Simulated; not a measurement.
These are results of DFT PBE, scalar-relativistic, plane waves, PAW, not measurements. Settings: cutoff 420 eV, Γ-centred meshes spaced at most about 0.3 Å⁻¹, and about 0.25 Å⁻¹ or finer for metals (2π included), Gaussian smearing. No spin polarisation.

These are static total energies at zero pressure.

Two relaxed structures of YPt2:

A.

```
Y Pt
1.0
     0.00000    3.84746    3.84746
     3.84746    0.00000    3.84746
     3.84746    3.84746    0.00000
Y Pt
2 4
Direct
  0.00000 0.00000 0.00000
  0.25000 0.25000 0.25000
  0.12500 0.62500 0.62500
  0.62500 0.62500 0.62500
  0.62500 0.62500 0.12500
  0.62500 0.12500 0.62500
```

B.

```
Y Pt
1.0
     0.00000    3.23037    3.23037
     3.23037    0.00000    3.23037
     3.23037    3.23037    0.00000
Y Pt
1 2
Direct
  0.50000 0.50000 0.50000
  0.00000 0.00000 0.00000
  0.25000 0.25000 0.25000
```

**Question.** Which form is favoured at zero pressure, and by what margin per atom?

**Answer.** A is lower, by 0.33 eV/atom. A has the cubic Laves (C15) type, space group Fd-3m (No. 227), 19.0 Å³/atom and no gap on its mesh; B has space group F-43m (No. 216), 22.5 Å³/atom and no gap. Counting all near atoms (those within 1.25 times the shortest distance at each site; a plus sign parts nearer from farther groups; a slash parts the counts of unlike sites), A has Y 16, Pt 6+6 and B has Y 4+6, Pt 8/4+6. The denser one is the lower, and pressure would at first widen the difference. In A, Y is surrounded by 12 Pt at 3.19 Å and 4 Y at 3.33 Å; around Pt lie 6 Pt at 2.72 Å and 6 Y at 3.19 Å. In B, Y has 4 Pt at 2.80 Å and 6 Pt at 3.23 Å; around Pt on its first site lie 4 Pt at 2.80 Å and 6 Y at 3.23 Å; Pt on its second site is surrounded by 4 Pt at 2.80 Å and 4 Y at 2.80 Å. Origin: A, reached from a cell as deposited in COD, among other starts; B, invented.

These runs have no spin–orbit coupling, which can matter for Pt. Cells relaxed within their symmetry can be saddle points.
